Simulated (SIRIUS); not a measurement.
Al:

```
Al
1.0
     3.18244    0.00000    0.00000
     0.00000    3.18244    0.00000
     0.00000    0.00000    3.18244
Al
2
Cartesian
  2.1497 1.7986 1.7052
  2.6239 2.9750 3.0684
```

This isn't the form of Al at room conditions, which is fcc.

| Quantity | Value |
| --- | --- |
| Program | SIRIUS 7.10.0 |
| Task | relaxation of cell and atoms |
| Functional | BLYP |
| Potentials or basis | PseudoDojo 0.4.1 PBE standard (scalar relativistic) |
| Cutoff | 557 eV |
| Density cutoff | 2229 eV |
| k mesh | 4 × 4 × 4 |
| Occupations | fermi-dirac, width 0.05 eV |
| Spin | no spin polarisation |

At the start: pressure 54.9 GPa; volume 16.12 Å³/atom.

Q: Where does the relaxation end?

A: Over 28 steps the energy falls by 2118.7 meV/atom and the volume is 19.15 Å³/atom (+18.8 %); space group P-1 (No. 2, to 0.05 Å).

Step by step:
| step | energy change (eV) | largest force (eV/Å) | pressure (GPa) | volume (Å³) |
| --- | --- | --- | --- | --- |
| 1 | 0.0000 | 11.6584 | 54.94 | 32.23 |
| 2 | -3.2535 | 2.2620 | 17.50 | 36.28 |
| 3 | -3.6469 | 1.2701 | 9.71 | 38.41 |
| 4 | -3.9073 | 0.6275 | 2.27 | 41.56 |
| 5 | -3.9594 | 0.4674 | -0.50 | 43.21 |
| 6 | -3.9745 | 0.3991 | -1.54 | 43.84 |
| 7 | -3.9938 | 0.3216 | -2.50 | 44.24 |
| 8 | -4.0305 | 0.2582 | -3.48 | 44.20 |
| 9 | -4.1300 | 0.2138 | -3.36 | 42.80 |
| 10 | -4.1474 | 0.2160 | -3.02 | 42.23 |
| 11 | -4.0875 | 0.6457 | 5.49 | 35.67 |
| 12 | -4.2048 | 0.3634 | 1.59 | 37.85 |
| 13 | -4.2132 | 0.0942 | -1.49 | 39.85 |
| 14 | -4.2280 | 0.0828 | 0.18 | 38.42 |
| 15 | -4.2298 | 0.0877 | 0.39 | 38.28 |
| 16 | -4.2319 | 0.0792 | 0.36 | 38.32 |
| 17 | -4.2335 | 0.0514 | 0.10 | 38.50 |
| 18 | -4.2340 | 0.0379 | -0.11 | 38.64 |
| 19 | -4.2343 | 0.0346 | -0.21 | 38.69 |
| 20 | -4.2349 | 0.0338 | -0.30 | 38.70 |
| 21 | -4.2355 | 0.0340 | -0.29 | 38.61 |
| 22 | -4.2360 | 0.0336 | -0.17 | 38.46 |
| 23 | -4.2363 | 0.0348 | -0.04 | 38.35 |
| 24 | -4.2365 | 0.0362 | 0.07 | 38.27 |
| 25 | -4.2368 | 0.0342 | 0.13 | 38.22 |
| 26 | -4.2371 | 0.0249 | 0.13 | 38.22 |
| 27 | -4.2373 | 0.0128 | 0.06 | 38.26 |
| 28 | -4.2374 | 0.0095 | 0.00 | 38.30 |

Final structure:
```
CELL_PARAMETERS angstrom
2.91924 0.26761 0.12856
0.26058 3.69015 0.03327
0.11954 0.01688 3.58398
ATOMIC_POSITIONS crystal
Al 0.50169 0.50115 0.49967
Al 0.99831 0.99885 0.00033
```

Caveat: the k mesh is coarse (spacing up to 0.49 Å⁻¹), so the values aren't converged; the volume moved by over 15 %; the potentials were made for another functional, which shifts forces and pressure.

Cost: the BLYP cell relaxation behind this (2 atoms in its input) took 4.1 min (wall time) on one thread of Arm Neoverse V1. The host was shared, so the time is rough.
